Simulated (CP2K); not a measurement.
# AlPt (Pm-3m) in CP2K: a series of runs

Runs on AlPt. Level: PBE. Tasks: single point.

Everything below comes from runs of CP2K 2026.2. Logs are shortened: lines on timing, memory, paths and dates and some standing lists are left out, and cuts for length are marked.

### Step 1. The structure

It takes space group Pm-3m (No. 221, cubic). Conventional cell: a = 3.092 Å, b = 3.092 Å, c = 3.092 Å, α = 90.00°, β = 90.00°, γ = 90.00°. Pt (site symmetry m-3m) is surrounded by 8 Al at 2.68 Å. Al (site symmetry m-3m) has 8 Pt at 2.68 Å as nearest neighbours.

Measurements of this composition are mostly on another form, of space group No. 198.

### Step 2. Single point, PBE

alpt_scf.inp reads:

```
&GLOBAL
  PROJECT alpt_scf
  RUN_TYPE ENERGY_FORCE
  PRINT_LEVEL LOW
&END GLOBAL
&FORCE_EVAL
  METHOD QS
  STRESS_TENSOR ANALYTICAL
  &DFT
    BASIS_SET_FILE_NAME BASIS_MOLOPT
    POTENTIAL_FILE_NAME GTH_POTENTIALS
    &MGRID
      CUTOFF 450
      REL_CUTOFF 60
      NGRIDS 4
    &END MGRID
    &QS
      METHOD GPW
      EPS_DEFAULT 1.0E-9
    &END QS
    &KPOINTS
      SCHEME MONKHORST-PACK 9 9 9
      GAMMA_CENTERED T
      SYMMETRY T
      SYMMETRY_BACKEND SPGLIB
    &END KPOINTS
    &SCF
      SCF_GUESS ATOMIC
      EPS_SCF 1.0E-6
      MAX_SCF 100
      ADDED_MOS 13
      CHOLESKY OFF
      EPS_EIGVAL 1.0E-7
      &DIAGONALIZATION ON
        ALGORITHM STANDARD
      &END DIAGONALIZATION
      &MIXING ON
        METHOD BROYDEN_MIXING
        ALPHA 0.4
        BETA 1.5
        NBUFFER 8
      &END MIXING
      &SMEAR ON
        METHOD FERMI_DIRAC
        ELECTRONIC_TEMPERATURE [K] 580.226
      &END SMEAR
    &END SCF
    &XC
      &XC_FUNCTIONAL
        &GGA_X_PBE
        &END GGA_X_PBE
        &GGA_C_PBE
        &END GGA_C_PBE
      &END XC_FUNCTIONAL
    &END XC
    &PRINT
      &KPOINTS ON
      &END KPOINTS
      &MULLIKEN ON
      &END MULLIKEN
      &MO ON
        ENERGIES T
        OCCUPATION_NUMBERS T
        &EACH
          QS_SCF 0
        &END EACH
        ADD_LAST NUMERIC
      &END MO
      &LOWDIN ON
      &END LOWDIN
      &HIRSHFELD ON
        SHAPE_FUNCTION DENSITY
      &END HIRSHFELD
    &END PRINT
  &END DFT
  &SUBSYS
    &CELL
      ABC 3.0915460000 3.0915460000 3.0915460000
      ALPHA_BETA_GAMMA 90.0000000000 90.0000000000 90.0000000000
      PERIODIC XYZ
    &END CELL
    &COORD
      SCALED
      Pt  0.5000000000 0.5000000000 0.5000000000
      Al  0.0000000000 0.0000000000 0.0000000000
    &END COORD
    &KIND Pt
      BASIS_SET DZVP-MOLOPT-SR-GTH-q18
      POTENTIAL GTH-PBE-q18
    &END KIND
    &KIND Al
      BASIS_SET DZVP-MOLOPT-SR-GTH-q3
      POTENTIAL GTH-BLYP-q3
    &END KIND
    &PRINT
      &ATOMIC_COORDINATES ON
      &END ATOMIC_COORDINATES
      &CELL ON
      &END CELL
      &SYMMETRY ON
      &END SYMMETRY
    &END PRINT
  &END SUBSYS
  &PRINT
    &FORCES ON
    &END FORCES
    &STRESS_TENSOR ON
    &END STRESS_TENSOR
  &END PRINT
&END FORCE_EVAL
```

Potentials or basis: GTH_POTENTIALS Pt GTH-PBE-q18, Al GTH-BLYP-q3; DZVP-MOLOPT-SR-GTH basis.

Run with:

```bash
$ OMP_NUM_THREADS=1 cp2k.psmp -i alpt_scf.inp -o alpt_scf.out
```

alpt_scf.out:

```text

 CP2K| version string:                                       CP2K version 2026.2
 CP2K| Input file name                                              alpt_scf.inp

 GLOBAL| Force Environment number                                              1
 GLOBAL| Basis set file name                                        BASIS_MOLOPT
 GLOBAL| Potential file name                                      GTH_POTENTIALS
 GLOBAL| MM Potential file name                                     MM_POTENTIAL
 GLOBAL| Coordinate file name                                      __STD_INPUT__
 GLOBAL| Method name                                                        CP2K
 GLOBAL| Project name                                                   alpt_scf
 GLOBAL| Run type                                                   ENERGY_FORCE
 GLOBAL| FFT library                                                       FFTW3
 GLOBAL| Diagonalization library                                       ScaLAPACK
 GLOBAL| Cholesky decomposition library                                ScaLAPACK
 GLOBAL| DGEMM library                                                      BLAS
 GLOBAL| Direct generalized diagonalization requested                          F
 GLOBAL| Matrix multiplication library                                 ScaLAPACK
 GLOBAL| Global print level                                                  LOW
 GLOBAL| Total number of message passing processes                             1
 GLOBAL| Number of threads for this process                                    1
 GLOBAL| CPU model name                                                  UNKNOWN

 CELL| Volume [angstrom^3]:                                            29.547935
 CELL| Vector a [angstrom]:       3.092     0.000     0.000   |a| =     3.091546
 CELL| Vector b [angstrom]:       0.000     3.092     0.000   |b| =     3.091546
 CELL| Vector c [angstrom]:       0.000     0.000     3.092   |c| =     3.091546
 CELL| Angle (b,c), alpha [degree]:                                    90.000000
 CELL| Angle (a,c), beta  [degree]:                                    90.000000
 CELL| Angle (a,b), gamma [degree]:                                    90.000000
 CELL| Numerically orthorhombic:                                             YES
 CELL| Periodicity                                                           XYZ

 CELL_REF| Volume [angstrom^3]:                                        29.547935
 CELL_REF| Vector a [angstrom     3.092     0.000     0.000   |a| =     3.091546
 CELL_REF| Vector b [angstrom     0.000     3.092     0.000   |b| =     3.091546
 CELL_REF| Vector c [angstrom     0.000     0.000     3.092   |c| =     3.091546
 CELL_REF| Angle (b,c), alpha [degree]:                                90.000000
 CELL_REF| Angle (a,c), beta  [degree]:                                90.000000
 CELL_REF| Angle (a,b), gamma [degree]:                                90.000000
 CELL_REF| Numerically orthorhombic:                                         YES
 CELL_REF| Periodicity                                                       XYZ

[... 8 lines left out ...]
 TOTAL NUMBERS AND MAXIMUM NUMBERS

  Total number of            - Atomic kinds:                                   2
                             - Atoms:                                          2
                             - Shell sets:                                     2
                             - Shells:                                        13
                             - Primitive Cartesian functions:                 10
[... 124 lines left out ...]

  Overlap energy of the core charge distribution:               0.00000000000465
  Self energy of the core charge distribution:               -188.43932090495062
  Core Hamiltonian energy:                                     41.85498440827682
  Hartree energy:                                              36.84404239476579
  Exchange-correlation energy:                                -12.59139760622218
  Electronic entropic energy:                                  -0.00024944689660
  Fermi energy:                                                 0.46511102751601

  Total energy:                                              -122.33194115518153
  Total energy (extrapolated to T->0):                       -122.33181643173323

 MO| EIGENVALUES AND OCCUPATION NUMBERS FOR K POINT 1
 MO|
 MO|  Index      Eigenvalue [a.u.]        Eigenvalue [eV]             Occupation
 MO|      1              -3.155154             -85.856097               2.000000
 MO|      2              -1.499691             -40.808654               2.000000
 MO|      3              -1.499686             -40.808544               2.000000
 MO|      4              -1.499686             -40.808544               2.000000
 MO|      5               0.227447               6.189153               2.000000
 MO|      6               0.234416               6.378778               2.000000
[... 406 lines left out ...]
 MO|     23               1.488616              40.507309               0.000000
 MO|     24               1.594759              43.395609               0.000000
 MO| Sum:                                                              22.000000
 MO| E(Fermi):            0.465111 a.u.         12.656315 eV

 [... the levels of further k-points ...]

 !-----------------------------------------------------------------------------!
                     Mulliken Population Analysis

 #  Atom  Element  Kind  Atomic population                           Net charge
       1     Pt       1         19.057687                             -1.057687
       2     Al       2          1.942313                              1.057687
 # Total charge                             21.000000                  0.000000

 !-----------------------------------------------------------------------------!

 !-----------------------------------------------------------------------------!
                           Hirshfeld Charges

  #Atom  Element  Kind  Ref Charge     Population                    Net charge
      1       Pt     1      18.000         18.006                        -0.006
      2       Al     2       3.000          2.994                         0.006

  Total Charge                                                           -0.000
 !-----------------------------------------------------------------------------!

 LOWDIN POPULATION ANALYSIS

 #  Atom  Element  Kind  Atomic population                           Net charge
       1     Pt       1         18.363260                             -0.363260
       2     Al       2          2.636740                              0.363260
 # Total charge                             21.000000                  0.000000

 ENERGY| Total FORCE_EVAL ( QS ) energy [hartree]           -122.331940884983950

 FORCES| Atomic forces [hartree/bohr]
 FORCES|   Atom     x               y               z               |f|
 FORCES|      1  8.43160718E-09  8.43365939E-09  8.43160661E-09   1.46051566E-08
 FORCES|      2 -3.51055241E-11 -3.71508505E-11 -3.51182008E-11   6.20150912E-11
 FORCES| Sum     8.39650166E-09  8.39650854E-09  8.39648841E-09
 FORCES| Total atomic force                                       1.45431638E-08

 STRESS| Analytical stress tensor [bar]
 STRESS|                        x                   y                   z
 STRESS|      x       -6.51556558062E+03   4.93998662512E-03   4.94147026240E-03
 STRESS|      y        4.93998662512E-03  -6.51556248828E+03   4.93487237637E-03
 STRESS|      z        4.94147026240E-03   4.93487237637E-03  -6.51552294575E+03
 STRESS| 1/3 Trace                                            -6.51555033822E+03
 STRESS| Determinant                                          -2.76600724479E+11

 STRESS| Eigenvectors and eigenvalues of the analytical stress tensor [bar]
 STRESS|                        1                   2                   3
 STRESS| Eigenvalues  -6.51556923768E+03  -6.51556013513E+03  -6.51552164185E+03
 STRESS|      x           0.815450953011      0.565032567491      0.125610273898
 STRESS|      y          -0.578268579695      0.804774673774      0.133952133951
 STRESS|      z          -0.025400649032     -0.181867869971      0.982994854972
```

Run time: 20 s. Hardware: 1 thread of Arm Neoverse V2, shared host; peak memory 0.22 GiB.

What came out:

- Free energy: -3328.8214 eV
- Pressure: -0.7 GPa
- Band gap on the k mesh: none (metal or under the smearing width)
- Mulliken charges: Pt -1.06; Al +1.06 e
- Hirshfeld charges: Pt -0.01; Al +0.01 e

Levels at points of the mesh, in eV from the Fermi level:
```
           k point  band 7  band 8  band 9  band 10  band 11  band 12  band 13  band 14
(0.00, 0.00, 0.00)   -5.53   -2.57   -2.57    -2.57     3.97     3.97     3.97     9.33
```

Caveat: Mulliken charges move with the basis; the potentials were made for another functional, which shifts forces and pressure; the basis of atomic orbitals isn't converged, which shifts pressures, moduli and gaps. The run has no spin-orbit coupling, so splittings on Pt are missing.

### Step 3. Single point, PBE

Edit alpt_scf.inp of step 2 so:

```diff
@@ -10,3 +10,3 @@
     BASIS_SET_FILE_NAME BASIS_MOLOPT
-    POTENTIAL_FILE_NAME GTH_POTENTIALS
+    POTENTIAL_FILE_NAME POTENTIAL_UZH
     &MGRID
@@ -88,3 +88,3 @@
       BASIS_SET DZVP-MOLOPT-SR-GTH-q18
-      POTENTIAL GTH-PBE-q18
+      POTENTIAL GTH-SCAN-q18
     &END KIND
@@ -92,3 +92,3 @@
       BASIS_SET DZVP-MOLOPT-SR-GTH-q3
-      POTENTIAL GTH-BLYP-q3
+      POTENTIAL GTH-SCAN-q3
     &END KIND
```

Potentials or basis: POTENTIAL_UZH Pt GTH-SCAN-q18, Al GTH-SCAN-q3; DZVP-MOLOPT-SR-GTH basis.

Run with:

```bash
$ OMP_NUM_THREADS=1 cp2k.psmp -i alpt_scf.inp -o alpt_scf.out
```

alpt_scf.out:

```text

 CP2K| version string:                                       CP2K version 2026.2
 CP2K| Input file name                                              alpt_scf.inp

 GLOBAL| Force Environment number                                              1
 GLOBAL| Basis set file name                                        BASIS_MOLOPT
 GLOBAL| Potential file name                                       POTENTIAL_UZH
 GLOBAL| MM Potential file name                                     MM_POTENTIAL
 GLOBAL| Coordinate file name                                      __STD_INPUT__
 GLOBAL| Method name                                                        CP2K
 GLOBAL| Project name                                                   alpt_scf
 GLOBAL| Run type                                                   ENERGY_FORCE
 GLOBAL| FFT library                                                       FFTW3
 GLOBAL| Diagonalization library                                       ScaLAPACK
 GLOBAL| Cholesky decomposition library                                ScaLAPACK
 GLOBAL| DGEMM library                                                      BLAS
 GLOBAL| Direct generalized diagonalization requested                          F
 GLOBAL| Matrix multiplication library                                 ScaLAPACK
 GLOBAL| Global print level                                                  LOW
 GLOBAL| Total number of message passing processes                             1
 GLOBAL| Number of threads for this process                                    1
 GLOBAL| CPU model name                                                  UNKNOWN

 CELL| Volume [angstrom^3]:                                            29.547935
 CELL| Vector a [angstrom]:       3.092     0.000     0.000   |a| =     3.091546
 CELL| Vector b [angstrom]:       0.000     3.092     0.000   |b| =     3.091546
 CELL| Vector c [angstrom]:       0.000     0.000     3.092   |c| =     3.091546
 CELL| Angle (b,c), alpha [degree]:                                    90.000000
 CELL| Angle (a,c), beta  [degree]:                                    90.000000
 CELL| Angle (a,b), gamma [degree]:                                    90.000000
 CELL| Numerically orthorhombic:                                             YES
 CELL| Periodicity                                                           XYZ

 CELL_REF| Volume [angstrom^3]:                                        29.547935
 CELL_REF| Vector a [angstrom     3.092     0.000     0.000   |a| =     3.091546
 CELL_REF| Vector b [angstrom     0.000     3.092     0.000   |b| =     3.091546
 CELL_REF| Vector c [angstrom     0.000     0.000     3.092   |c| =     3.091546
 CELL_REF| Angle (b,c), alpha [degree]:                                90.000000
 CELL_REF| Angle (a,c), beta  [degree]:                                90.000000
[... 158 lines left out ...]
 MO|      1              -3.102471             -84.422521               2.000000
 MO|      2              -1.465039             -39.865746               2.000000
 MO|      3              -1.464927             -39.862693               2.000000
 MO|      4              -1.464927             -39.862693               2.000000
 MO|      5               0.224889               6.119534               2.000000
 MO|      6               0.231536               6.300408               2.000000
[... 406 lines left out ...]
 MO|     23               1.501746              40.864583               0.000000
 MO|     24               1.603656              43.637711               0.000000
 MO| Sum:                                                              22.000000
 MO| E(Fermi):            0.464318 a.u.         12.634723 eV

 [... the levels of further k-points ...]

 !-----------------------------------------------------------------------------!
                     Mulliken Population Analysis

 #  Atom  Element  Kind  Atomic population                           Net charge
       1     Pt       1         19.125281                             -1.125281
       2     Al       2          1.874719                              1.125281
 # Total charge                             21.000000                  0.000000

 !-----------------------------------------------------------------------------!

 !-----------------------------------------------------------------------------!
                           Hirshfeld Charges

  #Atom  Element  Kind  Ref Charge     Population                    Net charge
      1       Pt     1      18.000         17.997                         0.003
      2       Al     2       3.000          3.003                        -0.003

  Total Charge                                                           -0.000
 !-----------------------------------------------------------------------------!

 LOWDIN POPULATION ANALYSIS

 #  Atom  Element  Kind  Atomic population                           Net charge
       1     Pt       1         18.355517                             -0.355517
       2     Al       2          2.644483                              0.355517
 # Total charge                             21.000000                  0.000000

 ENERGY| Total FORCE_EVAL ( QS ) energy [hartree]           -121.753181591842733

 FORCES| Atomic forces [hartree/bohr]
 FORCES|   Atom     x               y               z               |f|
 FORCES|      1  8.61298275E-09  8.61536557E-09  8.61320577E-09   1.49196283E-08
 FORCES|      2 -4.89747496E-11 -5.13566742E-11 -4.91898676E-11   8.63462631E-11
 FORCES| Sum     8.56400800E-09  8.56400889E-09  8.56401591E-09
 FORCES| Total atomic force                                       1.48333021E-08

 STRESS| Analytical stress tensor [bar]
 STRESS|                        x                   y                   z
 STRESS|      x       -1.36717028240E+04   5.03093602204E-03   5.03316984341E-03
 STRESS|      y        5.03093602204E-03  -1.36717000691E+04   5.02449111901E-03
 STRESS|      z        5.03316984341E-03   5.02449111901E-03  -1.36716557586E+04
 STRESS| 1/3 Trace                                            -1.36716862172E+04
 STRESS| Determinant                                          -2.55544328426E+12

 STRESS| Eigenvectors and eigenvalues of the analytical stress tensor [bar]
 STRESS|                        1                   2                   3
 STRESS| Eigenvalues  -1.36717066823E+04  -1.36716974198E+04  -1.36716545495E+04
 STRESS|      x           0.803207422043      0.584403770838      0.115455921484
 STRESS|      y          -0.595341552255      0.794221016037      0.121578837972
 STRESS|      z          -0.020646387903     -0.166388732536      0.985844062898
```

Wall time 20 s (1 thread of Arm Neoverse V2, shared host); peak memory 0.22 GiB.

What came out:

```yaml
Free_energy: -3313.0726 eV
Pressure: -1.4 GPa
Band_gap_on_the_k_mesh: none (metal or under the smearing width)
Mulliken_charges: Pt -1.13; Al +1.13 e
```

Caveat: Mulliken charges move with the basis; the potentials were made for another functional, which shifts forces and pressure; the basis of atomic orbitals isn't converged, which shifts pressures, moduli and gaps. Spin-orbit coupling is left out, which matters for the levels of Pt.

[end of part 1 of 2]
